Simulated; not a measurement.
## TaRu: the effect of functional

The system is TaRu.

```xyz
2
Lattice="3.1656 0.0000 0.0000 0.0000 3.1656 0.0000 0.0000 0.0000 3.1656" Properties=species:S:1:pos:R:3 pbc="T T T"
Ta    1.5828    1.5828    1.5828
Ru    0.0000    0.0000    0.0000
```

The cell isn't the ideal one: volume scaled by 0.98.

Alike in all runs:

```yaml
Program: an electronic-structure code
Task: single point
Potentials_or_basis: built-in PAW
k_mesh: 8 × 8 × 8
Occupations: fermi-dirac, width 0.05 eV
Spin: no spin polarisation
```

```csv
functional,cutoff,pressure (GPa)
LDA,420 eV (not typed: the program's choice for these potentials),?
PBEsol,420 eV (not typed: the program's choice for these potentials),-6.0
r2SCAN,500 eV (not typed: the program's choice for these potentials),-2.5
```

Problem. What does the run with functional LDA give?

Solution. Pressure -11.3 GPa.

Caveats: the PAW data sets come from PBE, with cores solved anew for the run's functional, which leaves a small shift of forces and pressure.

Runs at the PBE level aren't shown here.

Wall times with 2 atoms in the input: LDA single point, 4.5 s; PBEsol single point, 5.1 s; r2SCAN single point, 11 s. They ran on 2 threads of Intel Xeon at 2.5 GHz (Skylake/Cascade Lake). Each time covers all that its run computed. The hosts were shared, and the program was a development build.
